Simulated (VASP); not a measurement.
ZrO2, 12 atoms in the cell. The structure is orthorhombic, space group Pca2_1 (No. 29). Conventional cell: a = 5.260 Å, b = 5.068 Å, c = 5.077 Å, α = 90.00°, β = 90.00°, γ = 90.00°. Zr (site symmetry 1) is surrounded by 7 O at 2.05 to 2.26 Å. Around O (site symmetry 1) lie 4 Zr at 2.11 to 2.26 Å. O (site symmetry 1) has 3 Zr at 2.05 to 2.15 Å as nearest neighbours. Measurements of this composition are mostly on another form, of space group No. 14.

* Program: VASP 6.6.1
* Task: band structure
* Functional: BLYP
* Potentials or basis: VASP PAW PBE potentials, release 64 (Zr_sv, O)
* Cutoff: 520 eV
* k mesh: 4 × 4 × 4
* Occupations: fermi-dirac, width 0.05 eV
* Spin: no spin polarisation
* Further INCAR settings: ALGO = Normal; EDIFF = 1e-07

Potentials or basis: VASP PAW PBE potentials, release 64 (Zr_sv, O).

Launch:

```sh
$ cat potpaw_PBE.64/Zr_sv/POTCAR potpaw_PBE.64/O/POTCAR > POTCAR
$ mpirun -np 1 vasp_std > vasp.out
```

Hardware: 1 thread of Intel(R) Xeon(R) Platinum 8488C (Sapphire Rapids), with other jobs on the host.

Q: How long does it take, and how much memory?

A: Wall time 15 min on 1 thread of Intel(R) Xeon(R) Platinum 8488C (Sapphire Rapids), on a shared host, peak memory 0.36 GiB. Counts: scf iterations 88, k points 27.
